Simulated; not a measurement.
**Calculated with an electronic-structure code: PbIF, settings compared**

The input file (plane waves):

```yaml
crystal:
  lattice:
    - [4.294161, 0.0, 0.0]
    - [0.0, 4.294161, 0.0]
    - [0.0, 0.0, 8.917878]
  atoms:
    - { symbol: Pb, position: [0.25, 0.25, 0.16392] }
    - { symbol: Pb, position: [0.75, 0.75, 0.83608] }
    - { symbol: I, position: [0.25, 0.25, 0.66297] }
    - { symbol: I, position: [0.75, 0.75, 0.33703] }
    - { symbol: F, position: [0.75, 0.25, 0.0] }
    - { symbol: F, position: [0.25, 0.75, 0.0] }
  symmetry: { tolerance: 0.0003 }
kpoints:
  mp_grid: { grid: [4, 4, 2], shift: [0, 0, 0] }
magnetization:
  spin_polarized: false
scf:
  occupations: { method: fermi_dirac, width: 0.0845 }
hamiltonian:
  pseudopotentials: { kind: paw }
  xc: pbe
basis:
  ecutwfc: 420
output:
  forces: true
  stress: true
  eigenvalues: true
```

Launch command:

```bash
dft run input.yaml --threads 1 --pin off --max-ram 2560MiB --backend cpu --events-out ev --progress --plain --runs-dir out
```

Origin of the cell: a database entry, scaled a little.

Output of this run (shortened):

```
Pseudopotentials: kind: paw
Pseudopotential: Pb, paw, valence charge 14, recommended cutoff 420 eV (normal), Pb.paw
Pseudopotential: I, paw, valence charge 17, recommended cutoff 420 eV (normal), I.paw
Pseudopotential: F, paw, valence charge 7, recommended cutoff 420 eV (normal), F.paw
Functional definition: PBE
  exchange = pbe_x(kappa = kappa, mu = beta*pi^2/3)
  correlation = pbe_c(beta = beta)
Crystal: 6 atoms, lattice volume = 164.444 Å³
Basis set: ecut = 420 eV, 3197 PW (Γ), exchange–correlation on 60×60×120 points (8 copies of the dense FFT grid, shifted against one another)
Bands: 46, of which v1, the nominal top of the filled ones, is band 38 counted from 1 (37 counted from 0)
Symmetry: 16 space group operations
Space group: P4/nmm (ITA 129), of the structure as read, at distance tolerance 1.6e-3 Å
[… 7 lines left out …]
Initial density: superposition of atomic densities (neutral atoms: chi_scale 0, normalization atom), corrected by the library's trained network
Functional: x = pbe(κ = 0.804, μ = 0.219515), c = pbe(β = 0.066725)
SCF iter   1: F=—  HF=-40458.781364 eV  Δρ=1.05e-3  dr2=1.94e-3
SCF iter   2: F=—  HF=-40458.781732 eV  Δρ=6.32e-4  dr2=3.34e-4  defer=1
SCF iter   3: F=—  HF=-40458.782167 eV  Δρ=3.04e-4  dr2=8.60e-5
SCF iter   4: F=—  HF=-40458.782489 eV  Δρ=1.15e-4  dr2=1.37e-5
SCF iter   5: F=—  HF=-40458.782496 eV  Δρ=3.05e-5  dr2=1.42e-6
SCF iter   6: F=—  HF=-40458.782497 eV  Δρ=8.67e-6  dr2=1.08e-7
SCF iter   7: F=-40458.782497 eV  HF=-40458.782497 eV  Δρ=1.82e-6  dr2=6.28e-9
SCF 1 converged in 7 iterations: F = -40458.782497 eV  dr2 = 6.28e-9
SCF converged after 7 iterations
Free energy (F): -40458.782497 eV
Harris-Foulkes:  -40458.782497 eV  (|F-HF|=1.86e-9)
Internal energy: -40458.782494 eV  (E = F + TS)
E sigma→0 (E₀):  -40458.782496 eV
Entropy (-TS):   -0.000003 eV (-0.001 meV/atom)
Fermi energy:    7.282305 eV
--- Per-component energies (eV) ---
  E_band       = -935.063686
  E_kinetic    = 1359.414510
  E_local      = -7480.054475  (includes V_loc(G=0)·N_el)
  E_nonlocal   = 665.286631
  E_hartree    = 3434.158276
  E_xc         = -857.798103
  E_vxc        = -726.537962  (∫ρ·V_xc dr)
  E_paw        = -30836.941720  (= ΣΔE_a)
  E_vpaw       = -1621.495688  (= ΣTr[D̂ρ^β])
  E_aug_tail   = 0.004131  (compensation charges beyond the density's cutoff)
  E_ewald      = -6742.851745
  E_smearing   = -0.000003  (= −TS)
  Σ components = -40458.782497   (vs F -40458.782497, Δ=0.00e0)
--- Forces (eV/Å), atoms counted from 1 ---
  atom   1  Pb     0.000000     0.000000    -0.056371
  atom   2  Pb     0.000000     0.000000     0.056371
  atom   3  I      0.000000     0.000000     0.062451
  atom   4  I      0.000000     0.000000    -0.062451
  atom   5  F      0.000000     0.000000     0.000000
  atom   6  F      0.000000     0.000000     0.000000
  max |Σ_I F_I| component: 6.94e-18 eV/Å
--- Stress (GPa, compression-positive) ---
       -0.206827       0.000000       0.000000
        0.000000      -0.206827       0.000000
        0.000000       0.000000       0.543549
  P = ⅓ Tr σ = 0.0433 GPa (0.433 kbar)
```

The same input was run again with these changes:

1. `basis.ecutwfc` 420 → "600 eV"; `scf.initial_density.chi_scale` default → 0.1; `scf.occupations.method` fermi_dirac → methfessel_paxton; `scf.occupations.width` 0.0845 → 0.3
2. `basis.xc_grid` default → 1; `crystal.symmetry` { tolerance: 0.0003 } → { detect: false }
3. `scf.eigensolver.kind` default → davidson; `basis.precision` default → f64; `crystal.symmetry` { tolerance: 0.0003 } → { detect: false }
4. `crystal.lattice` scaled; `scf.max_iter` default → 75

```tsv
run	end	SCF iterations	P (GPa)	max force component (eV/Å)	gap on mesh (eV)	moment (μB)	ΔE(σ→0) (meV/atom)
base	converged	7	0.04	0.062	1.80	–	0
1	converged	10	0.04	0.063	1.80	–	-2.24
2	converged	7	0.04	0.062	1.80	–	-0.02
3	converged	6	0.04	0.062	1.80	–	0.00
4	converged	10	5163.16	107.817	none	–	–
```

Energies are compared only where functional, datasets, charge and starting cell are the same.

Not properties of the system: run 4 (a lattice far too small).

Caveats of the base run: no spin-orbit coupling, though heavy elements are present.

Run 1: wide smearing.
Run 4: no spin, though holes on the anions or broken bonds may carry moments; the k mesh is coarse if the cell is a metal.

The base run ran for 5.5 s on 1 thread of Arm Neoverse V1, with other jobs on the host, peak memory 0.41 GiB, from the program's own first density.
